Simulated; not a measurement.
**Ta on a W site in WS2**

Computed with DFT PBE+D3(BJ), scalar-relativistic, plane waves, PAW. (420 eV cutoff, 2×2×2 k-mesh, Gaussian smearing of 0.01 eV, collinear spin in charge 0 alone)

Host crystal, relaxed:

```
CELL_PARAMETERS angstrom
3.15409 0.00000 0.00000
-1.57704 2.73152 0.00000
0.00000 0.00000 12.14483
ATOMIC_POSITIONS crystal
W 0.33333 0.66667 0.75000
W 0.66667 0.33333 0.25000
S 0.33333 0.66667 0.12034
S 0.66667 0.33333 0.62034
S 0.33333 0.66667 0.37966
S 0.66667 0.33333 0.87966
```

Supercell of 42 atoms, rows in host cell vectors: 2 -1 0; -3 -2 0; 0 0 -1. Atoms relax at the host's cell, keeping the symmetry that the supercell leaves at the site. The cell is small, so energies carry finite-size errors of tenths of an eV. The host's Kohn–Sham gap is 0.88 eV. Atoms are taken from and returned to the elements' standard states. Charged cells are corrected for image charges with the computed static dielectric tensor (mean 11.7) and aligned with the host's potential at far atoms (alignment terms reach 0.21 eV; the program doubts the alignment in some charges, where it is up to 0.21 eV). No band-filling term is added, and the Fermi level counts from the host's valence band top.

Spin-orbit coupling is left out, which matters for the bands and energies of heavy elements.

Defect: Ta on a W site at (0.333, 0.667, 0.750) of the host cell.

Task: What is the formation energy of the neutral defect?

Result: -0.70 eV.

Task: Does the neutral defect carry a moment, and how do its surroundings relax?

Result: It changes the cell's moment by 0.25 μB (a fraction, from partly filled bands). The nearest neighbours before are 6 S at 2.41 Å; after relaxation the atoms near the site are 6 S at 2.44 Å; the largest move is 0.03 Å.

Task: Charges +1, 0, -1 were computed. Which is stable where in the gap?

Result: Among the charges computed the stable one is -1 at the valence band top and stays so across the gap. In charge +1, 0 the extra carrier would gain by moving to a band edge of the host, so it isn't bound in the gap. In charge +1, 0 the cell has partly filled bands: a level of the defect may be part filled, the carrier may sit in the host's bands, or levels may cross between the k points, so transitions that involve it are doubtful. Levels between neighbouring charges: (+1/0) -0.63 eV, (0/-1) -0.05 eV.

Wall-clock times with 42 atoms in the input, where recorded: PBE+D3(BJ) single point, 20 s; PBE+D3(BJ) relaxation (3 runs), 51 s to 3.1 min each. They ran on 4 threads of Arm Neoverse V1. Launch command: `dft run input.yaml --threads 4 --pin off --max-ram 6144MiB --backend cpu --events-out ev --progress --plain --runs-dir out`. This isn't a like-for-like benchmark. The machines were shared with other jobs. The program was a development build.
